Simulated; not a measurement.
A relaxation computed with an electronic-structure code, from input to last step.

```yaml
crystal:
  lattice:
    - [8.4998041576, 0.0, 0.0]
    - [0.0, 8.4998041576, 0.0]
    - [-4.2499020788, -4.2499020788, 6.03318203]
  atoms:
    - { symbol: In, position: [0.75, 0.25, 0.5] }
    - { symbol: In, position: [0.75, 0.75, 0.5] }
    - { symbol: In, position: [0.25, 0.25, 0.5] }
    - { symbol: In, position: [0.25, 0.75, 0.5] }
    - { symbol: Tl, position: [0.25, 0.25, 0.0] }
    - { symbol: Ga, position: [0.25, 0.75, 0.0] }
    - { symbol: Ga, position: [0.75, 0.25, 0.0] }
    - { symbol: Tl, position: [0.75, 0.75, 0.0] }
    - { symbol: As, position: [0.6282227277, 0.8782227277, 0.7564454554] }
    - { symbol: As, position: [0.6282227277, 0.3782227277, 0.7564454554] }
    - { symbol: As, position: [0.1282227277, 0.8782227277, 0.7564454554] }
    - { symbol: As, position: [0.1282227277, 0.3782227277, 0.7564454554] }
    - { symbol: As, position: [0.1217772723, 0.3717772723, 0.2435545446] }
    - { symbol: As, position: [0.1217772723, 0.8717772723, 0.2435545446] }
    - { symbol: As, position: [0.6217772723, 0.3717772723, 0.2435545446] }
    - { symbol: As, position: [0.6217772723, 0.8717772723, 0.2435545446] }
basis:
  ecutwfc: 420
kpoints:
  mp_grid: { grid: [6, 6, 6] }
hamiltonian:
  xc: pbesol
scf:
  occupations: { method: gaussian, width: 0.1 }
output:
  forces: true
  stress: true
  eigenvalues: true
relax:
  adjacent_minimum: "off"
  f_tol: 0.015
  max_steps: 60
  cell: { stress_tol: 0.15 }
```

```bash
dft run input.yaml --threads 2 --pin off --max-ram 5120MiB --backend cpu --events-out ev --progress --plain --runs-dir out
```

Method: DFT PBEsol, scalar-relativistic, plane waves, PAW.

Of 6 frames 5 are shown, positions in Å and forces in eV/Å; the SCF threshold varies from step to step. Steps run on the plane waves of an earlier cell, with a Pulay correction in the pressure. The basis is chosen afresh for the last frame, the zero of the energies, and at times for earlier ones too; energy and pressure step there, also at an unchanged geometry.

```xyz
16
Lattice="8.4998 0.0000 0.0000 0.0000 8.4998 0.0000 -4.2499 -4.2499 6.0332" Properties=species:S:1:pos:R:3:forces:R:3 pbc="T T T" step=1 free_energy_over_end_meV_per_atom=32.94 pressure_GPa=0.43
In    4.2499    0.0000    3.0166    0.0000    0.0000    0.0000
In    4.2499    4.2499    3.0166    0.0000    0.0000    0.0000
In    0.0000    0.0000    3.0166    0.0000    0.0000    0.0000
In    0.0000    4.2499    3.0166    0.0000    0.0000    0.0000
Tl    2.1250    2.1250    0.0000    0.0000    0.0000    0.0000
Ga    2.1250    6.3749    0.0000    0.0000    0.0000    0.0000
Ga    6.3749    2.1250    0.0000    0.0000    0.0000    0.0000
Tl    6.3749    6.3749    0.0000    0.0000    0.0000    0.0000
As    2.1250    4.2499    4.5638    0.0000    1.1406   -0.0851
As    2.1250    0.0000    4.5638    0.0000   -1.1406   -0.0851
As   -2.1250    4.2499    4.5638    0.0000   -1.1406   -0.0851
As   -2.1250    0.0000    4.5638    0.0000    1.1406   -0.0851
As    0.0000    2.1250    1.4694   -1.1406    0.0000    0.0851
As    0.0000    6.3749    1.4694    1.1406    0.0000    0.0851
As    4.2499    2.1250    1.4694    1.1406    0.0000    0.0851
As    4.2499    6.3749    1.4694   -1.1406    0.0000    0.0851
16
Lattice="8.5395 0.0000 0.0000 0.0000 8.5395 0.0000 -4.2698 -4.2698 6.0406" Properties=species:S:1:pos:R:3:forces:R:3 pbc="T T T" step=2 free_energy_over_end_meV_per_atom=10.96 pressure_GPa=-0.57
In    4.2698    0.0000    3.0203    0.0000    0.0000    0.0000
In    4.2698    4.2698    3.0203    0.0000    0.0000    0.0000
In    0.0000    0.0000    3.0203    0.0000    0.0000    0.0000
In    0.0000    4.2698    3.0203    0.0000    0.0000    0.0000
Tl    2.1349    2.1349    0.0000    0.0000    0.0000    0.0000
Ga    2.1349    6.4047    0.0000    0.0000    0.0000    0.0000
Ga    6.4047    2.1349    0.0000    0.0000    0.0000    0.0000
Tl    6.4047    6.4047    0.0000    0.0000    0.0000    0.0000
As    2.1349    4.4505    4.5559    0.0000   -0.5847    0.1213
As    2.1349   -0.1808    4.5559    0.0000    0.5847    0.1213
As   -2.1349    4.0890    4.5559    0.0000    0.5847    0.1213
As   -2.1349    0.1808    4.5559    0.0000   -0.5847    0.1213
As   -0.1808    2.1349    1.4847    0.5847    0.0000   -0.1213
As    0.1808    6.4047    1.4847   -0.5847    0.0000   -0.1213
As    4.4505    2.1349    1.4847   -0.5847    0.0000   -0.1213
As    4.0890    6.4047    1.4847    0.5847    0.0000   -0.1213
16
Lattice="8.5204 0.0000 0.0000 0.0000 8.5204 0.0000 -4.2602 -4.2602 6.0226" Properties=species:S:1:pos:R:3:forces:R:3 pbc="T T T" step=3 free_energy_over_end_meV_per_atom=0.33 pressure_GPa=-0.25
In    4.2602    0.0000    3.0113    0.0000    0.0000    0.0000
In    4.2602    4.2602    3.0113    0.0000    0.0000    0.0000
In    0.0000    0.0000    3.0113    0.0000    0.0000    0.0000
In    0.0000    4.2602    3.0113    0.0000    0.0000    0.0000
Tl    2.1301    2.1301    0.0000    0.0000    0.0000    0.0000
Ga    2.1301    6.3903    0.0000    0.0000    0.0000    0.0000
Ga    6.3903    2.1301    0.0000    0.0000    0.0000    0.0000
Tl    6.3903    6.3903    0.0000    0.0000    0.0000    0.0000
As    2.1301    4.3797    4.5518    0.0000   -0.0333    0.0791
As    2.1301   -0.1196    4.5518    0.0000    0.0333    0.0791
As   -2.1301    4.1406    4.5518    0.0000    0.0333    0.0791
As   -2.1301    0.1196    4.5518    0.0000   -0.0333    0.0791
As   -0.1196    2.1301    1.4708    0.0333    0.0000   -0.0791
As    0.1196    6.3903    1.4708   -0.0333    0.0000   -0.0791
As    4.3797    2.1301    1.4708   -0.0333    0.0000   -0.0791
As    4.1406    6.3903    1.4708    0.0333    0.0000   -0.0791
16
Lattice="8.5194 0.0000 0.0000 0.0000 8.5194 0.0000 -4.2597 -4.2597 5.9998" Properties=species:S:1:pos:R:3:forces:R:3 pbc="T T T" step=4 free_energy_over_end_meV_per_atom=0.01 pressure_GPa=-0.04
In    4.2597    0.0000    2.9999    0.0000    0.0000    0.0000
In    4.2597    4.2597    2.9999    0.0000    0.0000    0.0000
In    0.0000    0.0000    2.9999    0.0000    0.0000    0.0000
In    0.0000    4.2597    2.9999    0.0000    0.0000    0.0000
Tl    2.1299    2.1299    0.0000    0.0000    0.0000    0.0000
Ga    2.1299    6.3896    0.0000    0.0000    0.0000    0.0000
Ga    6.3896    2.1299    0.0000    0.0000    0.0000    0.0000
Tl    6.3896    6.3896    0.0000    0.0000    0.0000    0.0000
As    2.1299    4.3745    4.5447    0.0000    0.0114   -0.0211
As    2.1299   -0.1148    4.5447    0.0000   -0.0114   -0.0211
As   -2.1299    4.1449    4.5447    0.0000   -0.0114   -0.0211
As   -2.1299    0.1148    4.5447    0.0000    0.0114   -0.0211
As   -0.1148    2.1299    1.4551   -0.0114    0.0000    0.0211
As    0.1148    6.3896    1.4551    0.0114    0.0000    0.0211
As    4.3745    2.1299    1.4551    0.0114    0.0000    0.0211
As    4.1449    6.3896    1.4551   -0.0114    0.0000    0.0211
16
Lattice="8.5157 0.0000 0.0000 0.0000 8.5157 0.0000 -4.2578 -4.2578 6.0002" Properties=species:S:1:pos:R:3:forces:R:3 pbc="T T T" step=6 free_energy_over_end_meV_per_atom=0.00 pressure_GPa=0.00
In    4.2578    0.0000    3.0001    0.0000    0.0000    0.0000
In    4.2578    4.2578    3.0001    0.0000    0.0000    0.0000
In    0.0000    0.0000    3.0001    0.0000    0.0000    0.0000
In    0.0000    4.2578    3.0001    0.0000    0.0000    0.0000
Tl    2.1289    2.1289    0.0000    0.0000    0.0000    0.0000
Ga    2.1289    6.3868    0.0000    0.0000    0.0000    0.0000
Ga    6.3868    2.1289    0.0000    0.0000    0.0000    0.0000
Tl    6.3868    6.3868    0.0000    0.0000    0.0000    0.0000
As    2.1289    4.3738    4.5428    0.0000    0.0009    0.0015
As    2.1289   -0.1159    4.5428    0.0000   -0.0009    0.0015
As   -2.1289    4.1419    4.5428    0.0000   -0.0009    0.0015
As   -2.1289    0.1159    4.5428    0.0000    0.0009    0.0015
As   -0.1159    2.1289    1.4573   -0.0009    0.0000   -0.0015
As    0.1159    6.3868    1.4573    0.0009    0.0000   -0.0015
As    4.3738    2.1289    1.4573    0.0009    0.0000   -0.0015
As    4.1419    6.3868    1.4573   -0.0009    0.0000   -0.0015
```

It took 7.1 min on 2 threads of Intel(R) Xeon(R) Platinum 8488C (Sapphire Rapids) (shared host), peak memory 1.8 GiB.

Spin–orbit coupling is left out, which can shift energies with elements as heavy as these.